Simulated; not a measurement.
# TiAl: phonons and Grüneisen parameters, part 2 of 2

Aim: phonons by finite displacements on a 2×2×2 mesh of wavevectors, at three volumes, and the mode Grüneisen parameters. Runs: cell and atoms relaxed (PAW); reference run (PAW); volume scaled by 0.980 (PAW); volume scaled by 1.020 (PAW); mode Grüneisen parameters (PAW).

DFT r²SCAN. Earlier steps stand in the parts before.

## (3) Reference run, PAW

File input.yaml:

```yaml
crystal:
  lattice:
    - [2.81226710889, 0.0, 0.0]
    - [0.0, 2.81226710889, 0.0]
    - [0.0, 0.0, 4.06331139979]
  atoms:
    - { symbol: Ti, position: [0.0, 0.0, 0.0] }
    - { symbol: Al, position: [0.5, 0.5, 0.5] }
kpoints:
  mp_grid: { grid: [14, 14, 10] }
scf:
  occupations: { method: fermi_dirac, width: 0.1 }
hamiltonian:
  xc: r2scan
  pseudopotentials: { kind: paw }
phonons:
  qmesh: [2, 2, 2]
  qpath:
    path:
      - [0.0, 0.0, 0.0]
      - [0.0, 0.5, 0.0]
      - [0.5, 0.5, 0.0]
      - [0.0, 0.0, 0.0]
      - [0.0, 0.0, 0.5]
      - [0.0, 0.5, 0.5]
      - [0.5, 0.5, 0.5]
      - [0.0, 0.0, 0.5]
      - [0.0, 0.5, 0.0]
    npoints: 6
  temperatures: { t_min: 0, t_max: 1000, t_step: 100 }
```

Launch:

```bash
$ dft run input.yaml --threads 2 --pin off --max-ram 5120MiB --backend cpu --events-out ev --progress --plain --runs-dir out
```

Standard output:

```text
Engine: dft
Pseudopotentials: kind: paw
Pseudopotential: Ti, paw, valence charge 12, recommended cutoff 500 eV (meta_gga), Ti.paw
Pseudopotential: Al, paw, valence charge 3, recommended cutoff 500 eV (meta_gga), Al.paw
Functional definition: r2SCAN
  parameter k0 = 0.174
  parameter k1 = 0.065
  parameter a1 = 4.9479
  exchange = r2scan_x(k0 = k0, k1 = k1, a1 = a1)
  correlation = r2scan_c
Crystal: 8 atoms, lattice volume = 128.544 Å³
Basis set: ecut = 500 eV, 3275 PW (Γ), exchange–correlation on 120×225×300 points (125 copies of the dense FFT grid, shifted against one another)
Bands: 42, of which v1, the nominal top of the filled ones, is band 30 counted from 1 (29 counted from 0)
Symmetry: 32 space group operations
k-points: 96 of 490
Non-local potential: Ti, projectors of the file, l = 0: 3, l = 1: 2, l = 2: 3, l = 3: 1
Non-local potential: Al, projectors of the file, l = 0: 2, l = 1: 2, l = 2: 1
PAW form: soft (Blöchl's): semilocal exchange-correlation on the pseudo side does not see the compensation charge
PAW frozen core: Ti, regenerated for the run's functional (the file was generated under x = pbe(κ = 0.804, μ = 0.2195149727645171), c = pbe(β = 0.06672455060314922))
PAW frozen core: Al, regenerated for the run's functional (the file was generated under x = pbe(κ = 0.804, μ = 0.2195149727645171), c = pbe(β = 0.06672455060314922))
PAW one-centre angular grid: Ti, 590 points (default); XC on 160 Gauss nodes
PAW one-centre angular grid: Al, 302 points (default); XC on 160 Gauss nodes
Initial density: handed on by an earlier stage of this run
Initial wavefunctions: those handed on with the density
Functional: x = r2scan, c = r2scan; τ floored in thin density (d = 2e-4 eV/Å³)
SCF iter   1: F=—  HF=-12182.845686 eV  |F-HF|=—  |Δ(HF+E_count)|=         —  Δρ=5.83e-8  dr2=3.63e-12  dr2_τ=2.80e-13  ethr=1.04e-12  ⟨swp⟩=6.9  Hψ=13119  notcnv=0
preconditioner: auto → Kerker (q_TF=auto, 2.403 Å⁻¹)  [metal: Δε(μ)=0.012 eV  Ē_g=4.748 eV  σ=0.100 eV  W_gap=0.03  n_scr=28 (ndim 8)  ℏωp=17.3 eV  f_vac=0.000  D(μ)=6.48/eV (n_scr^D=60)]
SCF iter   2: F=-12182.845686 eV  HF=-12182.845686 eV  |F-HF|=9.09e-12  |Δ(HF+E_count)|=  7.28e-12  Δρ=2.81e-8  dr2=7.59e-13  dr2_τ=5.88e-14  ethr=1.00e-12  ⟨swp⟩=3.0  Hψ=10240  notcnv=0
SCF 1 converged in 2 iterations: F = -12182.845686 eV  dr2 = 7.59e-13
iter 1 solved again at ethr=1.00e-12 eV; its pass at ethr=3.10e-3 eV (dr2=7.97e-13 eV) is discarded
SCF iter   1: F=—  HF=-12182.845686 eV  |F-HF|=—  |Δ(HF+E_count)|=         —  Δρ=2.81e-8  dr2=7.60e-13  dr2_τ=5.88e-14  ethr=1.00e-12  ⟨swp⟩=1.7  Hψ=15046  notcnv=0
SCF iter   2: F=-12182.845686 eV  HF=-12182.845686 eV  |F-HF|=0.00e0  |Δ(HF+E_count)|=  5.46e-12  Δρ=1.81e-8  dr2=3.58e-13  dr2_τ=7.16e-15  ethr=1.00e-12  ⟨swp⟩=2.6  Hψ=7664  notcnv=0
SCF 2 converged in 2 iterations: F = -12182.845686 eV  dr2 = 3.58e-13
phonons: the bands overlap, so this run is a metal and interpolates without the dipole-dipole term. If the crystal is really an insulator or semiconductor, its LO-TO splitting is missing
Symmetry: 4 space group operations
k-points: 96 of 490 (time reversal used)
iter 1 solved again at ethr=3.50e-9 eV; its pass at ethr=3.10e-3 eV (dr2=2.10e-6 eV) is discarded
SCF iter   1: F=—  HF=-12182.845669 eV  |F-HF|=—  |Δ(HF+E_count)|=         —  Δρ=3.04e-5  dr2=1.23e-6  dr2_τ=2.16e-7  ethr=3.50e-9  ⟨swp⟩=3.0  Hψ=19282  notcnv=0
SCF iter   2: F=—  HF=-12182.845670 eV  |F-HF|=—  |Δ(HF+E_count)|=   1.11e-6  Δρ=1.83e-5  dr2=4.86e-7  dr2_τ=1.84e-8  ethr=2.04e-9  ⟨swp⟩=2.3  Hψ=6450  notcnv=0
SCF iter   3: F=—  HF=-12182.845670 eV  |F-HF|=—  |Δ(HF+E_count)|=  2.18e-10  Δρ=3.94e-6  dr2=2.60e-8  dr2_τ=2.45e-9  ethr=8.11e-10  ⟨swp⟩=2.0  Hψ=5182  notcnv=0
SCF iter   4: F=—  HF=-12182.845670 eV  |F-HF|=—  |Δ(HF+E_count)|=  9.06e-10  Δρ=2.86e-6  dr2=2.51e-8  dr2_τ=7.73e-10  ethr=4.33e-11  ⟨swp⟩=2.0  Hψ=5406  notcnv=0
[... 5 lines left out ...]
SCF 3 converged in 9 iterations: F = -12182.845670 eV  dr2 = 5.08e-13
Symmetry: 2 space group operations
k-points: 144 of 490 (time reversal used)
[... 12 lines left out ...]
SCF 4 converged in 11 iterations: F = -12182.845660 eV  dr2 = 3.03e-12
[... 10 lines left out ...]
SCF 5 converged in 9 iterations: F = -12182.845664 eV  dr2 = 2.62e-13
[... 6 lines left out ...]
SCF 6 converged in 5 iterations: F = -12182.845664 eV  dr2 = 4.54e-13
[... 10 lines left out ...]
SCF 7 converged in 9 iterations: F = -12182.845665 eV  dr2 = 8.80e-13
Basis set: ecut = 500 eV, 3261 PW (Γ), FFT grids on a1, a1+a2, a3, exchange–correlation on 150×150×300 points (125 copies of the dense FFT grid, shifted against one another)
Bands: 40, of which v1, the nominal top of the filled ones, is band 30 counted from 1 (29 counted from 0)
Symmetry: 64 space group operations
k-points: 60 of 490
[... 1 line left out ...]
preconditioner: auto → Kerker (q_TF=auto, 2.403 Å⁻¹)  [metal: Δε(μ)=0.012 eV  Ē_g=4.525 eV  σ=0.100 eV  W_gap=0.03  n_scr=38 (ndim 8)  ℏωp=17.3 eV  f_vac=0.000  D(μ)=6.48/eV (n_scr^D=54)]
[... 1 line left out ...]
SCF 8 converged in 2 iterations: F = -12182.845686 eV  dr2 = 7.90e-13
[... 12 lines left out ...]
SCF 9 converged in 11 iterations: F = -12182.845657 eV  dr2 = 8.96e-13
iter 1 solved again at ethr=1.87e-7 eV; its pass at ethr=3.10e-3 eV (dr2=1.12e-4 eV) is discarded
SCF iter   1: F=—  HF=-12182.845672 eV  |F-HF|=—  |Δ(HF+E_count)|=         —  Δρ=1.26e-4  dr2=1.12e-4  dr2_τ=9.58e-7  ethr=1.87e-7  ⟨swp⟩=1.0  Hψ=20690  notcnv=0
SCF iter   2: F=—  HF=-12182.845669 eV  |F-HF|=—  |Δ(HF+E_count)|=   3.01e-6  Δρ=1.41e-4  dr2=7.30e-5  dr2_τ=2.83e-6  ethr=1.86e-7  ⟨swp⟩=1.9  Hψ=6130  notcnv=0
SCF iter   3: F=—  HF=-12182.845667 eV  |F-HF|=—  |Δ(HF+E_count)|=   1.95e-6  Δρ=4.12e-5  dr2=1.05e-5  dr2_τ=9.07e-8  ethr=1.22e-7  ⟨swp⟩=1.5  Hψ=5862  notcnv=0
SCF iter   4: F=—  HF=-12182.845663 eV  |F-HF|=—  |Δ(HF+E_count)|=   3.35e-6  Δρ=8.40e-6  dr2=3.14e-7  dr2_τ=2.07e-9  ethr=1.75e-8  ⟨swp⟩=2.2  Hψ=7054  notcnv=0
SCF iter   5: F=—  HF=-12182.845662 eV  |F-HF|=—  |Δ(HF+E_count)|=   1.05e-6  Δρ=1.67e-6  dr2=5.33e-9  dr2_τ=1.66e-10  ethr=5.24e-10  ⟨swp⟩=2.0  Hψ=7537  notcnv=0
SCF iter   6: F=—  HF=-12182.845662 eV  |F-HF|=—  |Δ(HF+E_count)|=  5.13e-10  Δρ=4.32e-7  dr2=3.22e-10  dr2_τ=8.46e-12  ethr=8.89e-12  ⟨swp⟩=2.0  Hψ=7995  notcnv=0
SCF iter   7: F=—  HF=-12182.845662 eV  |F-HF|=—  |Δ(HF+E_count)|=  9.09e-12  Δρ=9.26e-8  dr2=1.40e-11  dr2_τ=7.81e-13  ethr=1.00e-12  ⟨swp⟩=2.2  Hψ=7917  notcnv=0
SCF iter   8: F=—  HF=-12182.845662 eV  |F-HF|=—  |Δ(HF+E_count)|=  1.82e-12  Δρ=5.58e-8  dr2=9.31e-12  dr2_τ=2.92e-13  ethr=1.00e-12  ⟨swp⟩=5.0  Hψ=21069  notcnv=0
SCF iter   9: F=-12182.845662 eV  HF=-12182.845662 eV  |F-HF|=3.64e-12  |Δ(HF+E_count)|=    0.00e0  Δρ=1.53e-8  dr2=7.98e-13  dr2_τ=2.15e-14  ethr=1.00e-12  ⟨swp⟩=4.3  Hψ=17579  notcnv=0
SCF 10 converged in 9 iterations: F = -12182.845662 eV  dr2 = 7.98e-13
SCF converged after 2 iterations
Free energy (F): -12182.845686 eV
Harris-Foulkes:  -12182.845686 eV  (|F-HF|=0.00e0)
Internal energy: -12182.632828 eV  (E = F + TS)
E sigma→0 (E₀):  -12182.739257 eV
Entropy (-TS):   -0.212858 eV (-26.607 meV/atom)
Fermi energy:    11.123699 eV
--- Per-component energies (eV) ---
  E_band       = -707.104918
  E_kinetic    = 1188.710796
  E_local      = -4279.136715  (includes V_loc(G=0)·N_el)
  E_nonlocal   = 71.531605
  E_hartree    = 1833.629787
  E_xc         = -521.214407
  E_vxc        = -659.200911  (∫ρ·V_xc dr)
  E_paw        = -6122.145032  (= ΣΔE_a)
  E_vpaw       = -737.623486  (= ΣTr[D̂ρ^β])
  E_aug_tail   = 0.000372  (compensation charges beyond the density's cutoff)
  E_vtau       = 41.353851  (kinetic-family band-sum trace: ∫τ·v_τ [+ j·A + Jᵃ·Aᵃ] dr)
  E_ewald      = -4352.754972
  E_core_change = -1.254261  (= ΣΔE_core)
  E_smearing   = -0.212858  (= −TS)
  E_closure    = -0.000000  (closes the sum)
  Σ components = -12182.845686   (vs F -12182.845686, Δ=0.00e0)
--- Forces (eV/Å), atoms counted from 1 ---
  atom   1  Ti     0.00000000     0.00000000     0.00000000
  atom   2  Al     0.00000000     0.00000000     0.00000000
  atom   3  Ti     0.00000000     0.00000000     0.00000000
  atom   4  Al    -0.00000000     0.00000000     0.00000000
  atom   5  Ti     0.00000000     0.00000000     0.00000000
  atom   6  Al    -0.00000000     0.00000000    -0.00000000
  atom   7  Ti     0.00000000    -0.00000000    -0.00000000
  atom   8  Al     0.00000000     0.00000000     0.00000000
  max |Σ_I F_I| component: 1.24e-24 eV/Å
--- Band table (eV; the first three rows and the last of 96) ---
  k-point 0: bands = ["-47.8602", "-47.8595", "-47.7960", "-47.7955", "-23.2550", "-23.2520", "-23.2332", "-23.2138", "-23.1639", "-23.1501", "-22.7349", "-22.7349", "-22.7343", "-22.7343", "-22.6902", "-22.6895", "1.4621", "3.0202", "5.4254", "5.9591", "6.2080", "6.2849", "7.8273", "9.1162", "9.3057", "9.7299", "9.7998", "10.1358", "10.3165", "10.5902", "10.8440", "11.8827", "12.6819", "13.1237", "13.1237", "13.1750", "13.2283", "13.4940", "13.4940", "13.6356", "13.8727", "14.8270"]
  k-point 1: bands = ["-47.8602", "-47.8596", "-47.7959", "-47.7955", "-23.2547", "-23.2523", "-23.2314", "-23.2157", "-23.1626", "-23.1514", "-22.7348", "-22.7348", "-22.7344", "-22.7344", "-22.6901", "-22.6896", "1.5590", "2.7604", "5.8144", "5.9877", "6.2509", "6.3094", "7.5575", "8.6285", "9.3468", "9.6892", "10.0509", "10.1523", "10.2985", "10.8155", "10.8784", "11.8150", "12.8391", "13.1558", "13.1558", "13.1800", "13.2232", "13.4549", "13.4549", "13.6572", "13.8489", "14.8283"]
  k-point 2: bands = ["-47.8600", "-47.8598", "-47.7958", "-47.7956", "-23.2540", "-23.2530", "-23.2265", "-23.2205", "-23.1591", "-23.1549", "-22.7347", "-22.7347", "-22.7345", "-22.7345", "-22.6900", "-22.6898", "1.8407", "2.2734", "6.0649", "6.1652", "6.6034", "6.6763", "7.0532", "7.6841", "9.4530", "9.5834", "10.1963", "10.2520", "10.4533", "10.7063", "11.2983", "11.6174", "13.1932", "13.2097", "13.2428", "13.2428", "13.3467", "13.3567", "13.3567", "13.7148", "13.7880", "14.1759"]
  k-point 95: bands = ["-47.7719", "-47.7718", "-47.7582", "-47.7580", "-23.2254", "-23.2246", "-23.2090", "-23.2083", "-23.1359", "-23.1319", "-23.1225", "-23.1186", "-22.9928", "-22.9924", "-22.8838", "-22.8835", "6.7516", "6.7761", "7.1844", "7.2267", "7.4351", "7.7482", "8.0127", "8.1887", "9.1738", "9.3381", "9.4878", "9.5116", "11.5058", "11.6574", "11.7071", "11.7821", "12.1945", "12.3385", "12.3690", "12.3748", "12.4925", "12.4949", "13.0723", "13.1592", "14.5944", "14.8824"]
--- Phonons: 7 displaced members + 2 references (amplitude of the first 0.0025 Å, Σ member SCF iterations 63) ---
  ASR residual: 2.520e-3 → 0.000e0 eV/Å²; symmetrization residual: 2.838e-5 eV/Å²
  largest component of a force at the reference: 4.1e-25 eV/Å
  ASR residual per site (eV/Å²): 2.52e-3 2.66e-4
  Γ frequencies (cm⁻¹): 0.00 0.00 0.00 277.66 277.66 313.29
--- Phonons (by wavevector): 6 wavevectors in 2 supercells ---
  supercell 1 (4 cells, vectors [1, 0, 0], [0, 2, 0], [0, 0, 2] in multiples of the cell's): 5 displaced members by 0.0025 Å; free energy -12182.845686 eV; taken off its force constants: by the sum rule 1.4e-3, by the symmetrisation 2.3e-5 eV/Å²
  symmetry images taken by strict's conditions (phonons.symmetry_images: auto; settled by no image being taken that strict refuses)
  supercell 2 (4 cells, vectors [1, -1, 0], [0, 2, 0], [0, 0, 2] in multiples of the cell's): 2 displaced members by 0.0025 Å; free energy -12182.845686 eV; taken off its force constants: by the sum rule 2.5e-3, by the symmetrisation 2.8e-5 eV/Å²; Γ matrix within 2.0e-5 eV/Å² of supercell 1's
  symmetry images taken by strict's conditions (phonons.symmetry_images: auto; settled by no image being taken that strict refuses)
  q = [0.0000, 0.0000, 0.0000] (star 1, supercell 1; hermiticity 0.00e0, symmetrization 4.60e-7): -0.00 -0.00 0.00 277.66 277.66 313.29
  q = [0.0000, 0.0000, -0.5000] (star 1, supercell 1; hermiticity 8.12e-17, symmetrization 1.29e-6): 170.16 188.31 188.31 222.27 222.27 294.27
  q = [0.0000, -0.5000, 0.0000] (star 2, supercell 1; hermiticity 1.12e-16, symmetrization 1.03e-35): 154.85 223.29 228.13 276.66 302.31 308.02
  q = [0.0000, -0.5000, -0.5000] (star 2, supercell 1; hermiticity 1.22e-16, symmetrization 1.03e-35): 163.49 171.03 224.77 230.23 327.18 337.26
  q = [-0.5000, -0.5000, 0.0000] (star 1, supercell 2; hermiticity 1.40e-16, symmetrization 3.41e-16): 287.17 287.17 297.10 315.48 331.52 331.52
  q = [-0.5000, -0.5000, -0.5000] (star 1, supercell 2; hermiticity 1.66e-16, symmetrization 3.41e-16): 135.79 279.14 279.14 304.10 304.10 318.23
  joined force constants: q→R imaginary residual 1.48e-17
  density of states and harmonic sums: on the 22×22×16 q-mesh, interpolated from the force constants of a 2×2×2 supercell (no non-analytic term)
  largest difference from the sums on the solved wave vectors: F 5.74e-2 eV, S 8.97e-5 and C_V 3.23e-5 eV/K
  zero-point energy: 0.091748 eV/cell   skipped modes (ω ≤ 0): 3   left out of the sums: 6.46e-5 of the cell's modes: C_V's classical limit lies that fraction below 3 k_B per atom; for a crystal, a wire or a layer, F and S can be off by more, and a phonons.interpolated_qmesh denser along its periods is the remedy for the sampling
```

Run time: 7.4 min. Hardware: 2 threads of Arm Neoverse V2, shared host; peak memory 1.6 GiB.

Wavenumbers in cm⁻¹ (negative: unstable):

| q | modes |
| --- | --- |
| Γ | 0.0 0.0 0.0 277.7 277.7 313.3 |
| X | 154.8 223.3 228.1 276.7 302.3 308.0 |
| M | 287.2 287.2 297.1 315.5 331.5 331.5 |
| Z | 170.2 188.3 188.3 222.3 222.3 294.3 |
| R | 163.5 171.0 224.8 230.2 327.2 337.3 |
| A | 135.8 279.1 279.1 304.1 304.1 318.2 |

| T (K) | F (eV/cell) | S (k_B/atom) | C_V (k_B/atom) |
| --- | --- | --- | --- |
| 0 | 0.0917 | 0.00 | 0.00 |
| 100 | 0.0892 | 0.54 | 1.21 |
| 200 | 0.0691 | 1.78 | 2.30 |
| 300 | 0.0293 | 2.80 | 2.66 |
| 400 | -0.0259 | 3.58 | 2.80 |
| 500 | -0.0933 | 4.22 | 2.87 |
| 600 | -0.1706 | 4.74 | 2.91 |
| 700 | -0.2563 | 5.19 | 2.93 |
| 800 | -0.3493 | 5.59 | 2.95 |
| 900 | -0.4486 | 5.93 | 2.96 |
| 1000 | -0.5536 | 6.25 | 2.97 |

## (4) Volume scaled by 0.980, PAW

Changes to input.yaml since step 3:

```diff
@@ -2,5 +2,5 @@
   lattice:
-    - [2.81226710889, 0.0, 0.0]
-    - [0.0, 2.81226710889, 0.0]
-    - [0.0, 0.0, 4.06331139979]
+    - [2.79339226428, 0.0, 0.0]
+    - [0.0, 2.79339226428, 0.0]
+    - [0.0, 0.0, 4.03604003178]
   atoms:
```

Launch:

```bash
$ dft run input.yaml --threads 2 --pin off --max-ram 5120MiB --backend cpu --events-out ev --progress --plain --runs-dir out
```

Standard output, shortened:

```text
[...]
[... 4 set-up lines as earlier in the session ...]
[...]
Crystal: 8 atoms, lattice volume = 125.974 Å³
Basis set: ecut = 500 eV, 3191 PW (Γ), exchange–correlation on 120×225×300 points (125 copies of the dense FFT grid, shifted against one another)
Bands: 40, of which v1, the nominal top of the filled ones, is band 30 counted from 1 (29 counted from 0)
[... 1 set-up line as earlier in the session ...]
k-points: 96 of 490
[...]
SCF iter   1: F=—  HF=-12182.825713 eV  |F-HF|=—  |Δ(HF+E_count)|=         —  Δρ=8.14e-8  dr2=6.74e-12  dr2_τ=5.83e-13  ethr=1.04e-12  ⟨swp⟩=7.4  Hψ=12983  notcnv=0
[...]
  q = [0.0000, 0.0000, -0.5000] (star 1, supercell 1; hermiticity 8.23e-17, symmetrization 2.56e-6): 175.89 193.33 193.33 228.31 228.31 303.53
  q = [0.0000, -0.5000, 0.0000] (star 2, supercell 1; hermiticity 1.12e-16, symmetrization 7.54e-38): 159.07 229.54 233.00 285.30 311.28 319.37
  q = [0.0000, -0.5000, -0.5000] (star 2, supercell 1; hermiticity 1.25e-16, symmetrization 8.10e-37): 166.78 174.80 228.84 235.37 339.46 349.44
  q = [-0.5000, -0.5000, 0.0000] (star 1, supercell 2; hermiticity 1.41e-16, symmetrization 3.59e-16): 294.47 294.47 303.14 323.99 343.78 343.78
  q = [-0.5000, -0.5000, -0.5000] (star 1, supercell 2; hermiticity 1.65e-16, symmetrization 3.21e-16): 138.24 287.94 287.94 314.47 314.47 326.41
  joined force constants: q→R imaginary residual 1.51e-17
  density of states and harmonic sums: on the 22×22×16 q-mesh, interpolated from the force constants of a 2×2×2 supercell (no non-analytic term)
  largest difference from the sums on the solved wave vectors: F 5.65e-2 eV, S 8.88e-5 and C_V 3.23e-5 eV/K
[...]
```

It took 7.2 min on 2 threads of Arm Neoverse V2, shared host; peak memory 1.5 GiB.

Wavenumbers in cm⁻¹ (negative: unstable):

| q | modes |
| --- | --- |
| Γ | 0.0 0.0 0.0 285.5 285.5 325.1 |
| X | 159.1 229.5 233.0 285.3 311.3 319.4 |
| M | 294.5 294.5 303.1 324.0 343.8 343.8 |
| Z | 175.9 193.3 193.3 228.3 228.3 303.5 |
| R | 166.8 174.8 228.8 235.4 339.5 349.4 |
| A | 138.2 287.9 287.9 314.5 314.5 326.4 |

## (5) Volume scaled by 1.020, PAW

Changes to input.yaml since step 4:

```diff
@@ -2,5 +2,5 @@
   lattice:
-    - [2.79339226428, 0.0, 0.0]
-    - [0.0, 2.79339226428, 0.0]
-    - [0.0, 0.0, 4.03604003178]
+    - [2.83089193715, 0.0, 0.0]
+    - [0.0, 2.83089193715, 0.0]
+    - [0.0, 0.0, 4.09022153104]
   atoms:
```

Launch:

```bash
$ dft run input.yaml --threads 2 --pin off --max-ram 5120MiB --backend cpu --events-out ev --progress --plain --runs-dir out
```

Standard output, shortened:

```text
[...]
[... 4 set-up lines as earlier in the session ...]
[...]
Crystal: 8 atoms, lattice volume = 131.115 Å³
Basis set: ecut = 500 eV, 3327 PW (Γ), exchange–correlation on 120×225×300 points (125 copies of the dense FFT grid, shifted against one another)
Bands: 42, of which v1, the nominal top of the filled ones, is band 30 counted from 1 (29 counted from 0)
[... 1 set-up line as earlier in the session ...]
k-points: 96 of 490
[...]
SCF iter   1: F=—  HF=-12182.826921 eV  |F-HF|=—  |Δ(HF+E_count)|=         —  Δρ=5.45e-8  dr2=3.27e-12  dr2_τ=2.35e-13  ethr=1.04e-12  ⟨swp⟩=6.8  Hψ=13147  notcnv=0
[...]
  q = [0.0000, 0.0000, -0.5000] (star 1, supercell 1; hermiticity 8.02e-17, symmetrization 1.72e-6): 164.55 183.40 183.40 216.37 216.37 285.28
  q = [0.0000, -0.5000, 0.0000] (star 2, supercell 1; hermiticity 1.11e-16, symmetrization 2.98e-37): 150.80 217.18 223.32 268.16 293.56 297.00
  q = [0.0000, -0.5000, -0.5000] (star 2, supercell 1; hermiticity 1.20e-16, symmetrization 3.83e-37): 160.25 167.40 220.64 225.15 315.22 325.44
  q = [-0.5000, -0.5000, 0.0000] (star 1, supercell 2; hermiticity 1.40e-16, symmetrization 3.75e-16): 279.97 279.97 291.18 307.18 319.60 319.60
  q = [-0.5000, -0.5000, -0.5000] (star 1, supercell 2; hermiticity 1.68e-16, symmetrization 3.62e-16): 133.24 270.47 270.47 294.03 294.03 310.24
  joined force constants: q→R imaginary residual 1.45e-17
  density of states and harmonic sums: on the 22×22×16 q-mesh, interpolated from the force constants of a 2×2×2 supercell (no non-analytic term)
  largest difference from the sums on the solved wave vectors: F 5.84e-2 eV, S 9.06e-5 and C_V 3.23e-5 eV/K
[...]
```

Run time: 7.6 min. Hardware: 2 threads of Arm Neoverse V2, shared host; peak memory 1.6 GiB.

Wavenumbers in cm⁻¹ (negative: unstable):

| q | modes |
| --- | --- |
| Γ | 0.0 0.0 0.0 270.0 270.0 301.9 |
| X | 150.8 217.2 223.3 268.2 293.6 297.0 |
| M | 280.0 280.0 291.2 307.2 319.6 319.6 |
| Z | 164.6 183.4 183.4 216.4 216.4 285.3 |
| R | 160.2 167.4 220.6 225.2 315.2 325.4 |
| A | 133.2 270.5 270.5 294.0 294.0 310.2 |

## (6) Mode Grüneisen parameters, PAW

These follow from the three phonon runs above, mode by mode: γ = −d ln ω / d ln V.

| q | wavenumber (cm⁻¹) | γ |
| --- | --- | --- |
| Γ | 277.7 ×2 | 1.39 |
| Γ | 313.3 | 1.85 |
| X | 154.8 | 1.34 |
| X | 223.3 | 1.39 |
| X | 228.1 | 1.06 |
| X | 276.7 | 1.55 |
| X | 302.3 | 1.47 |
| X | 308.0 | 1.82 |
| M | 287.2 ×2 | 1.26 |
| M | 297.1 | 1.01 |
| M | 315.5 | 1.33 |
| M | 331.5 ×2 | 1.82 |
| Z | 170.2 | 1.67 |
| Z | 188.3 ×2 | 1.32 |
| Z | 222.3 ×2 | 1.34 |
| Z | 294.3 | 1.55 |
| R | 163.5 | 1.00 |
| R | 171.0 | 1.08 |
| R | 224.8 | 0.91 |
| R | 230.2 | 1.11 |
| R | 327.2 | 1.85 |
| R | 337.3 | 1.78 |
| A | 135.8 | 0.92 |
| A | 279.1 ×2 | 1.56 |
| A | 304.1 ×2 | 1.68 |
| A | 318.2 | 1.27 |

## (7) All runs together

| run | volume (Å³/atom) | lowest on the mesh (cm⁻¹) | highest on the mesh, without the LO shift (cm⁻¹) | zero-point energy (meV/atom) |
| --- | --- | --- | --- | --- |
| reference run, PAW | 16.068 | 0.0 | 337.3 | 45.9 |
| volume scaled by 0.980, PAW | 15.747 | 0.0 | 349.4 | 47.2 |
| volume scaled by 1.020, PAW | 16.389 | 0.0 | 325.4 | 44.6 |

Optical modes at Γ (point group 4/mmm), without the LO shift:

| cm⁻¹ | modes | symmetry | active in | moves most |
| --- | --- | --- | --- | --- |
| 277.7 | 2 | Eu | infrared | Al |
| 313.3 | 1 | A2u | infrared | Al |

## (8) Results

This closing draws on all 2 parts.

| quantity | value |
| --- | --- |
| highest mode on the mesh, without the LO shift (PAW) | 337 cm⁻¹ |
| optical modes at Γ | 278 (Eu), 313 (A2u) cm⁻¹ |
| mean Grüneisen parameter at 300 K (PAW) | 1.39 |

No mode on the mesh is unstable; the highest lies at 337 cm⁻¹ by PAW. Weighted by heat capacity at 300 K the mean Grüneisen parameter of the sampled modes is 1.39, which points to expansion on heating. Each set of modes is computed in the harmonic approximation. Cautions: frozen-core PAW files fitted under PBE, their cores solved anew for the functional of the run; responses of metals move with mesh and smearing.
